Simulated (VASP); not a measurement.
Write an ASE script for VASP 6.6.1 that does the following.

* Task: single point
* Functional: PBE
* Potentials or basis: VASP PAW PBE potentials, release 64 (Se_GW, Be_GW)
* Cutoff: 550 eV
* k mesh: 9 × 9 × 9
* Occupations: gaussian, width 0.05 eV
* Spin: no spin polarisation
* Further INCAR settings: ALGO = Normal; EDIFF = 1.00e-07; NBANDS = 11

The structure of BeSe lies in POSCAR:

```
BeSe
1.0
    0.0000000000      2.5350000000      2.5350000000
    2.5350000000      0.0000000000      2.5350000000
    2.5350000000      2.5350000000      0.0000000000
Se Be
1 1
Direct
    0.7500000000      0.7500000000      0.7500000000
    0.0000000000      0.0000000000      0.0000000000
```

One way to write it, as run:

run.py

```python
from ase.calculators.vasp import Vasp
from ase.dft.bandgap import bandgap
from ase.io import read

atoms = read('POSCAR')
calc = Vasp(
    directory='calc',
    xc='pbe',
    pp='PBE',
    setups={'base': 'minimal', 'Se': '_GW', 'Be': '_GW'},
    prec='Accurate',
    encut=550,
    ediff=1e-07,
    ismear=0,
    sigma=0.05,
    lreal=False,
    lasph=True,
    nelm=80,
    algo='Normal',
    isif=2,
    lwave=False,
    lcharg=True,
    lelf=True,
    lvhar=True,
    kpts=[9, 9, 9],
    gamma=True,
    nbands=11,
)
atoms.calc = calc

print('energy (eV):', atoms.get_potential_energy())
print('free energy (eV):', atoms.get_potential_energy(force_consistent=True))
print('forces (eV/A):')
print(atoms.get_forces())
print('stress (eV/A^3, Voigt):', atoms.get_stress())
print('Fermi level (eV):', calc.get_fermi_level())
gap, top, bottom = bandgap(calc)
print('band gap (eV):', gap, 'from (spin, k, band)', top, 'to', bottom)
```

Potentials or basis: VASP PAW PBE potentials, release 64 (Se_GW, Be_GW).

Command:

```bash
$ python run.py
```

It gave:

```
Pressure               : 5.6 GPa
Band gap on the k mesh : 2.60 eV, indirect (least direct gap 4.67 eV)
```

Caveat: an odd mesh through Γ misses points on the zone boundary, where band edges often lie.

It took 10 s on 1 thread of AMD EPYC 9R45 (Zen 5), on a shared host, peak memory 0.13 GiB.
